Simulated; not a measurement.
# Relaxing Mg3Au

These are results of DFT PBE, scalar-relativistic, plane waves, PAW, not measurements. Cutoff 420 eV, Γ-centred k mesh, Gaussian smearing, no spin polarisation in the final step.

The start is a database structure of Mg3Au, space group P6_3cm (No. 185).

```yaml
crystal:
  lattice:
    - [8.02805, 0.00000, 0.00000]
    - [-4.01403, 6.95250, 0.00000]
    - [0.00000, 0.00000, 8.50931]
  atoms:
    - { symbol: Mg, position: [0.37527, 0.00000, 0.92593] }
    - { symbol: Mg, position: [0.37527, 0.37527, 0.42593] }
    - { symbol: Mg, position: [0.00000, 0.62473, 0.42593] }
    - { symbol: Mg, position: [0.00000, 0.37527, 0.92593] }
    - { symbol: Mg, position: [0.62473, 0.62473, 0.92593] }
    - { symbol: Mg, position: [0.62473, 0.00000, 0.42593] }
    - { symbol: Mg, position: [0.00000, 0.00000, 0.32445] }
    - { symbol: Mg, position: [0.00000, 0.00000, 0.82445] }
    - { symbol: Mg, position: [0.33333, 0.66667, 0.20616] }
    - { symbol: Mg, position: [0.66667, 0.33333, 0.70616] }
    - { symbol: Mg, position: [0.33333, 0.66667, 0.70616] }
    - { symbol: Mg, position: [0.66667, 0.33333, 0.20616] }
    - { symbol: Mg, position: [0.72111, 0.00000, 0.08274] }
    - { symbol: Mg, position: [0.72111, 0.72111, 0.58274] }
    - { symbol: Mg, position: [0.00000, 0.27889, 0.58274] }
    - { symbol: Mg, position: [0.00000, 0.72111, 0.08274] }
    - { symbol: Mg, position: [0.27889, 0.27889, 0.08274] }
    - { symbol: Mg, position: [0.27889, 0.00000, 0.58274] }
    - { symbol: Au, position: [0.32851, 0.00000, 0.25368] }
    - { symbol: Au, position: [0.32851, 0.32851, 0.75368] }
    - { symbol: Au, position: [0.00000, 0.67149, 0.75368] }
    - { symbol: Au, position: [0.00000, 0.32851, 0.25368] }
    - { symbol: Au, position: [0.67149, 0.67149, 0.25368] }
    - { symbol: Au, position: [0.67149, 0.00000, 0.75368] }
```

Steps on the 6×6×6 mesh (24 atoms). 4 of 5 steps are shown, and the free energy counts from the last. Trial steps that were taken back and renewals of the plane-wave basis can be among the rows.

| step | ΔF (meV/atom) | V (Å³/atom) | P (GPa) | largest force component (eV/Å) |
| --- | --- | --- | --- | --- |
| 1 | 3.7 | 19.79 | 1.88 | 0.066 |
| 2 | 0.9 | 20.68 | -0.83 | 0.026 |
| 3 | 0.1 | 20.40 | -0.05 | 0.006 |
| 5 | 0.0 | 20.38 | 0.00 | 0.001 |

A final relaxation ran on a 6×6×6 mesh. The relaxed crystal, P6_3cm (No. 185):

```
Mg Au
1.0
     8.12367    0.00000    0.00000
    -4.06184    7.03531    0.00000
     0.00000    0.00000    8.55972
Mg Au
18 6
Direct
  0.37505 0.00000 0.92585
  0.37505 0.37505 0.42585
  0.00000 0.62495 0.42585
  0.00000 0.37505 0.92585
  0.62495 0.62495 0.92585
  0.62495 0.00000 0.42585
  0.00000 0.00000 0.32389
  0.00000 0.00000 0.82389
  0.33333 0.66667 0.20719
  0.66667 0.33333 0.70719
  0.33333 0.66667 0.70719
  0.66667 0.33333 0.20719
  0.71853 0.00000 0.08202
  0.71853 0.71853 0.58202
  0.00000 0.28147 0.58202
  0.00000 0.71853 0.08202
  0.28147 0.28147 0.08202
  0.28147 0.00000 0.58202
  0.32835 0.00000 0.25397
  0.32835 0.32835 0.75397
  0.00000 0.67165 0.75397
  0.00000 0.32835 0.25397
  0.67165 0.67165 0.25397
  0.67165 0.00000 0.75397
```

```yaml
Volume_per_atom: 20.38 Å³
Density: 5.50 g/cm³
Energy_over_the_elements: -0.42 eV/atom
Gap_on_the_6×6×6_mesh: 0 eV (a metal)
```

Formation energies are uncorrected and refer to the elements' standard structures at the same level.

The final run used a 6×6×6 mesh on its 24-atom cell and 0.10 eV smearing. The k mesh leaves about 4 meV/atom of noise in metals. Spin–orbit coupling is left out.

Symmetry constrained the relaxation, so the result can be a saddle point.

Cost: 2 runs of about 24 core-minutes in all, on Intel Xeon Platinum 8259CL (Skylake/Cascade Lake) (shared hosts).